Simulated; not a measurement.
Input file of a DFT run on CdS with the program:

```yaml
crystal:
  lattice:
    - [4.1755717695, 0.0, 0.0]
    - [-2.0877858848, 3.6161512278, 0.0]
    - [0.0, 0.0, 6.8155507647]
  atoms:
    - { symbol: Cd, position: [0.3333333333, 0.6666666667, 0.0] }
    - { symbol: Cd, position: [0.6666666667, 0.3333333333, 0.5] }
    - { symbol: S, position: [0.3333333333, 0.6666666667, 0.385] }
    - { symbol: S, position: [0.6666666667, 0.3333333333, 0.885] }
basis:
  ecutwfc: 420
  ecutrho_ratio: 4
kpoints:
  mp_grid: { grid: [6, 6, 4] }
hamiltonian:
  xc: pbe
scf:
  occupations: { method: gaussian, width: 0.05 }
output:
  forces: true
  stress: true
  eigenvalues: true
relax:
  f_tol: 0.03
  max_steps: 60
  cell: { stress_tol: 0.3 }
```

Launched as:
```sh
dft run input.yaml --threads 4 --pin off --max-ram 7168MiB --backend cpu --events-out ev --progress --plain --runs-dir out
```

The chain of runs began from a cell as deposited in COD, expanded in volume.

Problem. Predict the main results.

Solution. Final volume 26.02 Å³/atom, energy lowered by 4.4 meV/atom, pressure 0.0 GPa, gap on the mesh 1.12 eV (PBE, scalar-relativistic).

The output:

```
Pseudopotentials: kind: paw
Pseudopotential: Cd, paw, valence charge 20, recommended cutoff 420 eV (normal), Cd.paw
Pseudopotential: S, paw, valence charge 6, recommended cutoff 420 eV (normal), S.paw
Crystal: 4 atoms, lattice volume = 102.911 Å³
Basis set: ecut = 420 eV, 1985 PW (Γ), exchange–correlation on 60×60×96 points (8 copies of the dense FFT grid, shifted against one another)
Bands: 32, of which v1, the nominal top of the filled ones, is band 26 counted from 1 (25 counted from 0)
Symmetry: 12 space group operations
Space group: P63mc (ITA 186), of the structure as read, at distance tolerance 4.7e-5 Å
k-points: 21 of 144 (time reversal used)
Initial density: superposition of atomic densities (neutral atoms: chi_scale 0, normalization atom), corrected by the library's trained network
Initial wavefunctions: pseudopotential atomic-orbital guess
Functional: x = pbe(κ = 0.804, μ = 0.21951), c = pbe(β = 0.06672)
```

```
SCF iter   1: F=—  HF=-18315.640864 eV  |F-HF|=—  |Δ(HF+E_count)|=         —  Δρ=5.85e-4  dr2=4.43e-4
SCF iter   2: F=—  HF=-18315.642410 eV  |F-HF|=—  |Δ(HF+E_count)|=   1.55e-3  Δρ=3.18e-4  dr2=1.30e-4
SCF iter   3: F=—  HF=-18315.642473 eV  |F-HF|=—  |Δ(HF+E_count)|=   6.29e-5  Δρ=1.04e-4  dr2=7.64e-6
SCF iter   4: F=—  HF=-18315.642387 eV  |F-HF|=—  |Δ(HF+E_count)|=   8.57e-5  Δρ=4.76e-5  dr2=1.95e-6
SCF iter   5: F=—  HF=-18315.642391 eV  |F-HF|=—  |Δ(HF+E_count)|=   3.65e-6  Δρ=1.09e-5  dr2=1.61e-7
SCF iter   6: F=-18315.642391 eV  HF=-18315.642391 eV  |F-HF|=1.69e-8  |Δ(HF+E_count)|=   1.54e-7  Δρ=4.04e-6  dr2=2.49e-8
SCF 1 converged in 6 iterations: F = -18315.642391 eV  dr2 = 2.49e-8
relax step   1: F+E_penalty+E_count = -18315.64239114 eV  Δ(F+E_penalty+E_count) = +0.000e0 eV  max|allowed force component| = 2.326e-1 eV/Å  Δτ_max = 0.0000 Å  P = +0.751 GPa  Ω = 102.911 Å³  (6 SCF iters, dr2 threshold 1.00e-7 eV, accepted)
SCF iter   1: F=—  HF=-18315.657926 eV  |F-HF|=—  |Δ(HF+E_count)|=         —  Δρ=1.14e-3  dr2=9.97e-4
SCF iter   2: F=—  HF=-18315.657689 eV  |F-HF|=—  |Δ(HF+E_count)|=   2.38e-4  Δρ=5.77e-4  dr2=2.40e-4
...
SCF 2 converged in 5 iterations: F = -18315.657580 eV  dr2 = 3.37e-7
SCF 3 converged in 5 iterations: F = -18315.659918 eV  dr2 = 1.62e-7
...
SCF iter   2: F=—  HF=-18315.660155 eV  |F-HF|=—  |Δ(HF+E_count)|=   3.46e-5  Δρ=1.13e-5  dr2=4.48e-8
SCF iter   3: F=—  HF=-18315.660155 eV  |F-HF|=—  |Δ(HF+E_count)|=   1.89e-7  Δρ=1.84e-6  dr2=4.59e-9
SCF iter   4: F=-18315.660155 eV  HF=-18315.660155 eV  |F-HF|=1.78e-9  |Δ(HF+E_count)|=   5.31e-9  Δρ=8.23e-7  dr2=9.86e-10
SCF 4 converged in 4 iterations: F = -18315.660155 eV  dr2 = 9.86e-10
```

```
SCF converged after 4 iterations
Free energy (F): -18315.660155 eV
E sigma→0 (E₀):  -18315.660155 eV
Fermi energy:    6.811897 eV
--- Per-component energies (eV) ---
  E_band       = -1041.126824
  E_kinetic    = 1221.771167
  E_local      = -8175.534660  (includes V_loc(G=0)·N_el)
  E_nonlocal   = 124.438779
  E_hartree    = 3748.134307
  E_xc         = -546.817123
  E_vxc        = -616.891327  (∫ρ·V_xc dr)
  E_paw        = -9367.864379  (= ΣΔE_a)
  E_vpaw       = -1091.180754  (= ΣTr[D̂ρ^β])
  E_aug_tail   = 0.000030  (compensation charges beyond the density's cutoff)
  E_ewald      = -5319.788276
  E_smearing   =  0.000000  (= −TS)
--- Forces (eV/Å), atoms counted from 1 ---
  atom   1  Cd     0.00000000     0.00000000    -0.00944980
  atom   2  Cd     0.00000000     0.00000000    -0.00944980
  atom   3  S      0.00000000     0.00000000     0.00944748
  atom   4  S      0.00000000     0.00000000     0.00944748
--- Stress (GPa, compression-positive) ---
       -0.011672       0.000000       0.000000
        0.000000      -0.011672       0.000000
        0.000000       0.000000       0.144105
  P = ⅓ Tr σ = 0.0403 GPa (0.403 kbar)
--- Relaxed structure (3 steps of the walk, 3 accepted, 1 SCFs on fresh bases) ---
  F+E_penalty+E_count = -18315.66015476 eV   max|allowed force component| = 9.449e-3 eV/Å   (the final SCF, on the basis selected at the relaxed cell)
  cell:  # Å, volume = 104.0710 Å³
    - [4.19847, 0.00000, 0.00000]
    - [-2.09923, 3.63598, 0.00000]
    - [0.00000, 0.00000, 6.81738]
  atoms:
    - { symbol: Cd, position: [0.33333, 0.66667, 0.00416] }
    - { symbol: Cd, position: [0.66667, 0.33333, 0.50416] }
    - { symbol: S, position: [0.33333, 0.66667, 0.38084] }
    - { symbol: S, position: [0.66667, 0.33333, 0.88084] }
```

It ran for 31 s on 4 threads of Intel(R) Xeon(R) Processor @ 2.50GHz (Skylake/Cascade Lake), with other jobs on the host, peak memory 0.44 GiB.

Total energies depend on the potentials used, so only differences within one code and one set of settings carry meaning.

Kohn–Sham gaps of semilocal functionals lie under measured ones, often by a third or more.
